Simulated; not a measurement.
**Charge transition levels of the Mn on the Si site in SiC, term by term**

The calculation used an electronic-structure code, DFT PBE, scalar-relativistic, plane waves, PAW. Run with 420 eV cutoff, 3×3×3 k-mesh, Gaussian smearing of 0.01 eV, collinear spin.

Host crystal, relaxed:

```
Si C
1.0
     0.00000    2.18986    2.18986
     2.18986    0.00000    2.18986
     2.18986    2.18986    0.00000
Si C
1 1
Direct
  0.25000 0.25000 0.25000
  0.00000 0.00000 0.00000
```

The Mn on the Si site was set at (0.250, 0.250, 0.250) of the host cell, in a supercell of 16 sites (168 Å³), relaxed at fixed cell in each charge q. The host's Kohn–Sham gap is 1.37 eV and its static dielectric constant 10.4 (mean). For each charge: the supercell's free energy over the neutral one with q electrons exchanged at the valence band top, F(q) − F(0) + qE_v; the image-charge term; and the term that aligns the potential far from the defect with the host's.

```
 q F(q) − F(0) + qE_v (eV) image charge (eV) alignment (eV)
+1                   -1.301              0.363           0.367
 0                    0.000              0.000           0.000
-1                    1.809              0.363          -0.403
```

Task: Add the terms and find the levels between neighbouring charges, ε(q/q′) = [A(q′) − A(q)]/(q − q′), with and without the two corrections.

Result: A(q): -0.571 eV for +1, 0.000 eV for 0, 1.769 eV for -1.
```csv
level,corrected (eV over E_v),uncorrected (eV)
(+1/0),0.57,1.30
(0/-1),1.77,1.81
```

As a check, a point charge in a simple cubic cell of this volume has q²αe²/(2εL) = 0.356 q² eV (e² = 14.40 eV Å, α = 2.837, L = 5.52 Å); the shape of the real cell can change it somewhat. The term grows as q², so it pushes donor levels down and acceptor levels up. The program doubts the alignment for q = +1, -1, so levels beside it are uncertain by about that term.

Task: Which of these charges is lowest with the Fermi level at the valence band top, at mid-gap and at the conduction band bottom?

Result: The line A(q) + qE_F that lies lowest gives the charge: +1 at E_F = 0.00 eV, 0 at E_F = 0.69 eV, 0 at E_F = 1.37 eV. (0/-1) falls outside this Kohn–Sham gap, so the change of charge isn't reached within it; the real gap is usually wider and may hold a localised level, while a level that comes from a carrier in the host's bands only marks the band edge and moves with it. In charge 0, -1 the cell has partly filled levels, from a carrier spread over the host's bands, a defect level that the small cell broadens into a band, or a degenerate defect level that the symmetric start can't split, so the levels beside it are doubtful. In charge -1 the extra carrier may sit in the host's bands, sampled away from their edge; a term of -0.40 eV would put the level beside it at that edge (it also undoes corrections that don't apply to a spread carrier) and isn't included above. Charges beyond those computed could lie lower near the band edges.

Task: The neutral defect forms at 2.74 eV with atoms taken from and returned to the elements. What are the formation energies at those three Fermi levels, and what share of sites would hold the defect at 1200 K with E_F at mid-gap, if the host still stood at that temperature?

Result: E_f = E_f(0) + A(q) + qE_F = 2.17, 2.74, 2.74 eV. In the dilute limit the share is exp(−E_f/k_BT) = exp(−2.741/0.1034) = 3.1×10⁻¹², leaving out degeneracy and vibrational entropy. Both elements stand at their elemental potentials, a limit that the host or competing compounds often put out of reach. The small cell and the narrow Kohn–Sham gap leave errors of tenths of an eV or more, which change the share by orders of magnitude.

Run times: 7 of the runs behind this (inputs of 2 to 29 atoms) took 0.99 to 96 s of wall time each (median 12 s), on 1 to 10 threads of AMD EPYC 7R43 (Zen 3) or Intel Xeon Platinum 8259CL (Skylake/Cascade Lake), where recorded. Among them: PBE single point, 0.99 s on 4 threads; PBE relaxation (3 runs), 12 to 14 s each on 4 threads. Launch command of the longest: `dft run input.yaml --threads 10 --pin off --max-ram 40960MiB --backend cpu --events-out ev --progress --plain --runs-dir out`. The times give a sense of scale, and aren't a controlled comparison. Some machines were shared, and the program was a development build.
